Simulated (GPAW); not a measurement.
Here is a GPAW 26.7.0 calculation.

run.py

```python
from ase.filters import FrechetCellFilter
from ase.io import read, write
from ase.optimize import BFGS
from gpaw import GPAW, PW, setup_paths

setup_paths.insert(0, '.')

atoms = read('POSCAR')

calc = GPAW(mode=PW(800),
            xc='BLYP',
            kpts={'size': (9, 9, 9), 'gamma': True},
            occupations={'name': 'fermi-dirac', 'width': 0.05},
            nbands=24,
            convergence={'density': 1e-05, 'forces': 0.0001},
            eigensolver='davidson',
            maxiter=150,
            txt='gpaw.txt')
atoms.calc = calc
opt = BFGS(FrechetCellFilter(atoms), trajectory='relax.traj', logfile='-')
done = opt.run(fmax=0.02, steps=100)
calc.write('gs.gpw')
write('result.traj', atoms)
print('Converged:', done)
print('Cell:', atoms.cell.cellpar().round(4))
print('Volume:', round(atoms.get_volume(), 4))
print(atoms.get_scaled_positions().round(5))
```

Contents of POSCAR:

```
HfO2
1.0
    0.0000000000      2.5575000000      2.5575000000
    2.5575000000      0.0000000000      2.5575000000
    2.5575000000      2.5575000000      0.0000000000
Hf O
1 2
Direct
    0.0000000000      0.0000000000      0.0000000000
    0.7500000000      0.7500000000      0.7500000000
    0.2500000000      0.2500000000      0.2500000000
```

Potentials or basis: PAW data sets generated in the run's folder for this functional, pw.

Command:

```bash
$ gpaw-setup -f BLYP Hf O
$ OMP_NUM_THREADS=1 python run.py
```

(1) What does it give for the space group after relaxing (to 0.05 Å)?

(2) What does it give for the band gap on the k mesh?

(3) Estimate the relaxed volume.

(4) What does it give for the relaxed cell?

## Answers

(1) Fm-3m (No. 225).

(2) 3.86 eV, indirect (least direct gap 3.99 eV).

(3) 11.25 Å³/atom.

(4) a = 3.627 Å, b = 3.627 Å, c = 3.627 Å, α = 60.00°, β = 60.00°, γ = 60.00°.

Caveat: the real-space grid changes only in steps as the cell moves; spin-orbit coupling is left out, which moves the levels of the heavy elements; an odd mesh through Γ misses points on the zone boundary, where band edges often lie.

Run time: the BLYP cell relaxation behind this (3 atoms in its input) needed 71 s (wall time) on one thread of Arm Neoverse V1. The host was shared with other jobs.
